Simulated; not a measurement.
The system is VSe2.

```
CELL_PARAMETERS angstrom
3.35500 0.00000 0.00000
-1.67750 2.90552 0.00000
0.00000 0.00000 6.13400
ATOMIC_POSITIONS crystal
Se 0.66667 0.33333 0.75000
Se 0.33333 0.66667 0.25000
V 0.00000 0.00000 0.00000
```

Program: an electronic-structure code. Alike in all runs: potentials or basis all-electron LAPW, scalar-relativistic; spin collinear, ferromagnetic start; cell as given; k mesh 9 × 9 × 5; cutoff (eV) 270; smearing fermi-dirac 0.05 eV; basis error allowed 0.002 eV/atom.

Order these runs on this cell by their pressure, lowest first.
A. level PBEsol+U; U V d U = 6 eV
B. level PBEsol+U; U V d U = 8 eV
C. level PBEsol
D. level r2SCAN
E. level LDA

E (-5.0 GPa), C (-1.6 GPa), D (3.9 GPa), A (10.5 GPa), B (15.4 GPa).

Caveats: this functional lacks dispersion, which binds the layers, so the pressure and a relaxed spacing across them are unreliable (some runs); the magnetic state may not be the lowest (some runs); U is the effective U less J, on atomic orbitals that reach past the spheres (some runs).

Not every run made on this cell is shown here.

Timing: 5 timed runs behind this (inputs of 3 atoms) needed 17 s to 1.9 min of wall time each (median 52 s), on 4 threads of Arm Neoverse V2 or Intel Xeon Platinum 8375C (Ice Lake). The hosts were shared, so the times are rough. The program was a development build.
